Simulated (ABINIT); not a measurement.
# TaN (Fm-3m) in ABINIT: further runs, part 2 of 2

ABINIT 10.8.3 (patched build). The steps go on from the part before.

## 4. Equation of state, PBE+D3(BJ)

Contents of run.abi:

```
ndtset 7
getwfk -1
scalecart1 3*0.9795861087
scalecart2 3*0.9864848297
scalecart3 3*0.9932883884
scalecart4 3*1.0000000000
scalecart5 3*1.0066227096
scalecart6 3*1.0131594038
scalecart7 3*1.0196128224

pp_dirpath "./"
pseudos "Ta.GGA_PBE-JTH.xml, N.GGA_PBE-JTH.xml"

acell 3.1272829774 3.1272829774 3.1272829774 Angstrom
rprim
     0.0000000000     0.7071067812     0.7071067812
     0.7071067812     0.0000000000     0.7071067812
     0.7071067812     0.7071067812     0.0000000000
ntypat 2
znucl 73 7
natom 2
typat 1 2
xred
     0.5000000000     0.5000000000     0.5000000000
     0.0000000000     0.0000000000     0.0000000000

ecut 25.0
pawecutdg 47.0

kptopt 1
ngkpt 10 10 10
nshiftk 1
shiftk 0.0 0.0 0.0

ixc 11
vdw_xc 7

nband 13
occopt 3
tsmear 0.00183747

nstep 100
tolvrs 1.0e-9

iomode 3
prtwf 1
prtden 0
prteig 0
prtebands 0
```

Potentials or basis: JTH PAW PBE v2.0.

Started as:

```console
> abinit run.abi > log 2>&1
```

run.abo:

```text
.Version 10.8.3 of ABINIT
 DATASET    1 : space group Fm -3 m (#225); Bravais cF (face-center cubic)
================================================================================
 Values of the parameters that define the memory need for DATASET  1.
     intxc =       0    ionmov =       0      iscf =      17    lmnmax =      18
     lnmax =       6     mgfft =      30  mpssoang =       3    mqgrid =    3001
     natom =       2  nloc_mem =       2    nspden =       1   nspinor =       1
    nsppol =       1      nsym =      48    n1xccc =       1    ntypat =       2
    occopt =       3   xclevel =       2
       mpw =         845          nfft =       27000          nkpt =          47
 PAW method is used; the additional fine FFT grid is defined by:
   mgfftf=        36    nfftf =     46656
================================================================================
================================================================================
[... 71 lines left out ...]
 DATASET    7 : space group Fm -3 m (#225); Bravais cF (face-center cubic)
================================================================================
 Values of the parameters that define the memory need for DATASET  7.
     intxc =       0    ionmov =       0      iscf =      17    lmnmax =      18
     lnmax =       6     mgfft =      30  mpssoang =       3    mqgrid =    3001
     natom =       2  nloc_mem =       2    nspden =       1   nspinor =       1
    nsppol =       1      nsym =      48    n1xccc =       1    ntypat =       2
    occopt =       3   xclevel =       2
       mpw =         938          nfft =       27000          nkpt =          47
 PAW method is used; the additional fine FFT grid is defined by:
   mgfftf=        40    nfftf =     64000
================================================================================
================================================================================

--------------------------------------------------------------------------------
------------- Echo of variables that govern the present computation ------------
--------------------------------------------------------------------------------
 -outvars: echo values of preprocessed input variables --------
            acell      5.9097083455E+00  5.9097083455E+00  5.9097083455E+00 Bohr
              amu      1.80947900E+02  1.40067400E+01
             ecut      2.50000000E+01 Hartree
           getwfk          -1
              ixc          11
           jdtset        1    2    3    4    5    6    7
         kptrlatt       10    0    0      0   10    0      0    0   10
          kptrlen1     5.78906820E+01
          kptrlen2     5.82983763E+01
          kptrlen3     5.87004468E+01
          kptrlen4     5.90970835E+01
          kptrlen5     5.94884663E+01
          kptrlen6     5.98747658E+01
          kptrlen7     6.02561441E+01
            natom           2
            nband          13
           ndtset           7
            ngfft          30      30      30
          ngfftdg1         36      36      36
          ngfftdg2         36      36      36
          ngfftdg3         40      40      40
          ngfftdg4         40      40      40
          ngfftdg5         40      40      40
          ngfftdg6         40      40      40
          ngfftdg7         40      40      40
             nkpt          47
            nstep         100
             nsym          48
           ntypat           2
           occopt           3
        pawecutdg      4.70000000E+01 Hartree
         pawxcdev           0
           prtden           0
        prtebands           0
[... 40 lines left out ...]
           xangst7     2.2546932853E+00  2.2546932853E+00  2.2546932853E+00
                       0.0000000000E+00  0.0000000000E+00  0.0000000000E+00
            xcart1     4.0934893823E+00  4.0934893823E+00  4.0934893823E+00
                       0.0000000000E+00  0.0000000000E+00  0.0000000000E+00
            xcart2     4.1223177220E+00  4.1223177220E+00  4.1223177220E+00
                       0.0000000000E+00  0.0000000000E+00  0.0000000000E+00
            xcart3     4.1507483981E+00  4.1507483981E+00  4.1507483981E+00
                       0.0000000000E+00  0.0000000000E+00  0.0000000000E+00
            xcart4     4.1787948460E+00  4.1787948460E+00  4.1787948460E+00
                       0.0000000000E+00  0.0000000000E+00  0.0000000000E+00
            xcart5     4.2064697908E+00  4.2064697908E+00  4.2064697908E+00
                       0.0000000000E+00  0.0000000000E+00  0.0000000000E+00
            xcart6     4.2337852948E+00  4.2337852948E+00  4.2337852948E+00
                       0.0000000000E+00  0.0000000000E+00  0.0000000000E+00
            xcart7     4.2607528072E+00  4.2607528072E+00  4.2607528072E+00
                       0.0000000000E+00  0.0000000000E+00  0.0000000000E+00
             xred      5.0000000000E-01  5.0000000000E-01  5.0000000000E-01
                       0.0000000000E+00  0.0000000000E+00  0.0000000000E+00
            znucl       73.00000    7.00000

================================================================================

 chkinp: Checking input parameters for consistency, jdtset=   1.

 chkinp: Checking input parameters for consistency, jdtset=   2.
[... 46 lines left out ...]
 getcut: wavevector=  0.0000  0.0000  0.0000  ngfft=  36  36  36
         ecut(hartree)=     47.000   => boxcut(ratio)=   2.01502

--- Pseudopotential description ------------------------------------------------
- pspini: atom type   1  psp file is ./Ta.GGA_PBE-JTH.xml
 Pseudopotential format is: paw10
 basis_size (lnmax)=  6 (lmn_size= 18), orbitals=   0   0   1   1   2   2
 Spheres core radius: rc_sph= 2.41973345
 Shapefunction is SIN type: shapef(r)=[sin(pi*r/rshp)/(pi*r/rshp)]**2
 Radius for shape functions =  2.11065461
 Compensation charge density is not taken into account in XC energy/potential

- pspini: atom type   2  psp file is ./N.GGA_PBE-JTH.xml
 Pseudopotential format is: paw10
 basis_size (lnmax)=  4 (lmn_size=  8), orbitals=   0   0   1   1
 Spheres core radius: rc_sph= 1.20497474
 Shapefunction is SIN type: shapef(r)=[sin(pi*r/rshp)/(pi*r/rshp)]**2
 Radius for shape functions =  1.00243812
 Compensation charge density is not taken into account in XC energy/potential

   1.44004365E+03                                ecore*ucvol(ha*bohr**3)
--------------------------------------------------------------------------------

================================================================================

--- !BeginCycle
iteration_state: {dtset: 1, }
solver: {iscf: 17, nstep: 100, nline: 4, wfoptalg: 10, }
tolerances: {tolvrs: 1.00E-09, }
...
[... 1313 lines left out ...]
-Cartesian components of stress tensor (GPa)         [Pressure= -2.4821E+01 GPa]
- sigma(1 1)=  2.48211364E+01  sigma(3 2)=  0.00000000E+00
- sigma(2 2)=  2.48211364E+01  sigma(3 1)=  0.00000000E+00
- sigma(3 3)=  2.48211364E+01  sigma(2 1)=  0.00000000E+00

== END DATASET(S) ==============================================================
================================================================================

 -outvars: echo values of variables after computation  --------
            acell      5.9097083455E+00  5.9097083455E+00  5.9097083455E+00 Bohr
           etotal1    -6.9096866654E+01
           etotal2    -6.9097797075E+01
           etotal3    -6.9097960753E+01
           etotal4    -6.9097428497E+01
           etotal5    -6.9096281167E+01
           etotal6    -6.9094584945E+01
           etotal7    -6.9092393937E+01
            fcart1    -0.0000000000E+00 -0.0000000000E+00 -0.0000000000E+00
                      -0.0000000000E+00 -0.0000000000E+00 -0.0000000000E+00
            fcart2    -0.0000000000E+00 -0.0000000000E+00 -0.0000000000E+00
                      -0.0000000000E+00 -0.0000000000E+00 -0.0000000000E+00
            fcart3    -0.0000000000E+00 -0.0000000000E+00 -0.0000000000E+00
                      -0.0000000000E+00 -0.0000000000E+00 -0.0000000000E+00
            fcart4    -0.0000000000E+00 -0.0000000000E+00 -0.0000000000E+00
                      -0.0000000000E+00 -0.0000000000E+00 -0.0000000000E+00
            fcart5    -0.0000000000E+00 -0.0000000000E+00 -0.0000000000E+00
                      -0.0000000000E+00 -0.0000000000E+00 -0.0000000000E+00
[... 38 lines left out ...]
                       0.0000000000E+00  0.0000000000E+00  0.0000000000E+00
           xangst1     2.1661812927E+00  2.1661812927E+00  2.1661812927E+00
                       0.0000000000E+00  0.0000000000E+00  0.0000000000E+00
           xangst2     2.1814365931E+00  2.1814365931E+00  2.1814365931E+00
                       0.0000000000E+00  0.0000000000E+00  0.0000000000E+00
           xangst3     2.1964814590E+00  2.1964814590E+00  2.1964814590E+00
                       0.0000000000E+00  0.0000000000E+00  0.0000000000E+00
           xangst4     2.2113230001E+00  2.2113230001E+00  2.2113230001E+00
                       0.0000000000E+00  0.0000000000E+00  0.0000000000E+00
           xangst5     2.2259679501E+00  2.2259679501E+00  2.2259679501E+00
                       0.0000000000E+00  0.0000000000E+00  0.0000000000E+00
           xangst6     2.2404226923E+00  2.2404226923E+00  2.2404226923E+00
                       0.0000000000E+00  0.0000000000E+00  0.0000000000E+00
           xangst7     2.2546932853E+00  2.2546932853E+00  2.2546932853E+00
                       0.0000000000E+00  0.0000000000E+00  0.0000000000E+00
             xred      5.0000000000E-01  5.0000000000E-01  5.0000000000E-01
                       0.0000000000E+00  0.0000000000E+00  0.0000000000E+00
 Calculation completed.
```

Hardware: 1 thread of Arm Neoverse V1, shared host.

Results:

| Item | Value |
| --- | --- |
| Equilibrium volume | 10.54 Å³/atom |
| Bulk modulus | 349 GPa |
| Pressure derivative of the bulk modulus | 4.5 |

Energy against volume, from the lowest point:
| volume (Å³/atom) | energy (meV/atom) |
| --- | --- |
| 10.164 | 14.89 |
| 10.381 | 2.23 |
| 10.597 | 0.00 |
| 10.813 | 7.24 |
| 11.030 | 22.85 |
| 11.246 | 45.93 |
| 11.462 | 75.74 |

Caveat: the cutoff is too short for stress, so the log's stress isn't used; pressures at fixed basis lie under the slope of the energies. Spin-orbit coupling is left out, which matters for the levels of Ta.

## 5. Band structure, rPW86PBE, spin-orbit coupling, no magnetisation

Contents of run.abi:

```
# Datasets: ground state, then fixed potential
ndtset 2

# Pseudopotentials
pp_dirpath "./"
pseudos "Ta.GGA_PBE-JTH.xml, N.GGA_PBE-JTH.xml"

# Structure
acell 3.1272829774 3.1272829774 3.1272829774 Angstrom
rprim
     0.0000000000     0.7071067812     0.7071067812
     0.7071067812     0.0000000000     0.7071067812
     0.7071067812     0.7071067812     0.0000000000
ntypat 2
znucl 73 7
natom 2
typat 1 2
xred
     0.5000000000     0.5000000000     0.5000000000
     0.0000000000     0.0000000000     0.0000000000

# Plane-wave basis
ecut 25.0
pawecutdg 47.0

# Exchange and correlation
ixc -144130

# Bands and occupations
occopt 3
tsmear 0.05 eV

# Spin
nspinor 2
nspden 1
pawspnorb 1

# SCF cycle
nstep 100

# Output
iomode 3
prtwf 0
prteig 0
prtebands 0
enunit 1
prtden1 1

# Dataset 1
kptopt1 4
ngkpt1 10 10 10
nshiftk1 1
shiftk1 0.0 0.0 0.0
nband1 26
tolvrs1 1.0e-9

# Dataset 2: bands along G-X-W-K-G-L-U-W-L-K
iscf2 -2
getden2 1
nband2 34
nbdbuf2 2
tolwfr2 1.0e-12
kptopt2 -9
ndivsm2 5
prteig2 1
prtvol2 -3
kptbounds2
     0.0000000000     0.0000000000     0.0000000000
     0.5000000000     0.0000000000     0.5000000000
     0.5000000000     0.2500000000     0.7500000000
     0.3750000000     0.3750000000     0.7500000000
     0.0000000000     0.0000000000     0.0000000000
     0.5000000000     0.5000000000     0.5000000000
     0.6250000000     0.2500000000     0.6250000000
     0.5000000000     0.2500000000     0.7500000000
     0.5000000000     0.5000000000     0.5000000000
     0.3750000000     0.3750000000     0.7500000000
```

Started as:

```console
> abinit run.abi > log 2>&1
```

Hardware: 1 thread of Arm Neoverse V1, shared host.

It converged, with:

```
Free energy                                           : -1880.4715 eV
Band gap on the k mesh                                : none (metal or under the smearing width)
Valence electrons inside the program's atomic spheres : Ta 10.71; N 2.58
```

Levels at the corners of the path, in eV from the Fermi level:
```tsv
point	band 16	band 17	band 18	band 19	band 20	band 21
Γ	-3.72	-2.20	-2.20	-2.20	-2.20	-1.82
X	-4.68	-4.37	-4.37	2.03	2.03	3.06
W	-6.38	-0.28	-0.28	-0.14	-0.14	3.23
K	-6.02	-2.18	-2.18	2.19	2.19	2.54
Γ	-3.72	-2.20	-2.20	-2.20	-2.20	-1.82
L	-7.39	1.64	1.64	1.71	1.71	2.11
U	-6.02	-2.18	-2.18	2.19	2.19	2.54
W	-6.38	-0.28	-0.28	-0.14	-0.14	3.23
L	-7.39	1.64	1.64	1.71	1.71	2.11
K	-6.02	-2.18	-2.18	2.19	2.19	2.54
```

Caveat: the cutoff is too short for stress, so the log's stress isn't used; the PAW data sets were made with another functional, which shifts forces and pressure a little.

## 6. The runs side by side

| task | level | spin | V0 of scaled cells (Å³/atom) | B0 (GPa) |
| --- | --- | --- | --- | --- |
| equation of state | PBE | off | 10.77 | 331 |
| equation of state | BP86+D3 | off | 10.36 | 366 |
| equation of state | PBE+D3(BJ) | off | 10.54 | 349 |
| band structure | rPW86PBE | SOC, no magnetisation | - | - |

Alike in all rows: potentials or basis JTH PAW PBE v2.0; cell as given; k mesh 10 × 10 × 10; cutoff (eV) 680; smearing fermi-dirac 0.05 eV.

Caveats: pressures at fixed basis lie under the slope of the energies (some runs); the PAW data sets were made with another functional, which shifts forces and pressure a little (some runs).

Total energies depend on the potentials used, so only differences within one code and one set of settings carry meaning.
